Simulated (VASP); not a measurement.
The system is BiTeI.

```
Bi Te I
1.0
     4.33920    0.00000    0.00000
    -2.16960    3.75786    0.00000
     0.00000    0.00000    6.85400
Bi Te I
1 1 1
Direct
  0.00000 0.00000 0.92134
  0.66667 0.33333 0.68688
  0.33333 0.66667 0.21109
```


- Program: VASP 6.6.1
- Task: relaxation of the atoms
- Functional: PBE
- Potentials or basis: VASP PAW PBE potentials, release 64 (Bi_d, Te, I)
- Cutoff: 420 eV
- k mesh: 12 × 12 × 6
- Occupations: gaussian, width 0.02 eV
- Spin: no spin polarisation

At the start: pressure 4.1 GPa; volume 37.25 Å³/atom.

**Question.** Where does the relaxation end?

**Answer.** Over 11 steps the energy falls by 27.6 meV/atom; space group P3m1 (No. 156, to 0.05 Å).

Step by step:
```
step  energy change (eV)  largest force (eV/Å)  pressure (GPa)
   1              0.0000                0.8650            4.10
   2             -0.0436                0.4701            3.28
   3             -0.0656                0.4012            2.25
   4             -0.0786                0.1822            2.00
   5             -0.0826                0.0257            1.79
   6             -0.0826                0.0241            1.79
   7             -0.0827                0.0065            1.76
   8             -0.0827                0.0085            1.74
   9             -0.0827                0.0050            1.75
  10             -0.0827                0.0019            1.74
  11             -0.0827                0.0002            1.74
```

Final structure:
```xyz
3
Lattice="4.3392 0.0000 0.0000 -2.1696 3.7579 0.0000 0.0000 0.0000 6.8540" Properties=species:S:1:pos:R:3 pbc="T T T"
Bi    0.0000    0.0000    6.3124
Te    2.1696    1.2526    4.5885
I     0.0000    2.5052    1.5685
```

Measured gap of BiTeI: 0.36 eV (optical; quoted in “Strongly spin-orbit coupled two-dimensional electron gas emerging near the surface of polar semiconductors”, 2012, arxiv:1212.1552). This calculation gives 1.17 eV (+0.81 eV). 2 values of this kind are on record (0.36 to 0.38 eV); this one was drawn at random. Spin-orbit coupling on Bi, I, Te is left out. The value is that of PBE on a finite k mesh, which can miss the band edges, without temperature or zero-point motion. 

Caveat: spin-orbit coupling is left out, which as a rule narrows the gap of such compounds by several tenths of an eV; this functional lacks dispersion, which binds the layers, so the pressure and a relaxed spacing across them are unreliable.

The PBE relaxation behind this (3 atoms in its input) took 7.4 min of wall time on one MPI rank of AMD EPYC 9R45 (Zen 5). Launch command: `mpirun -np 1 vasp_std > vasp.out`. The host was shared with other jobs, which can slow a run.
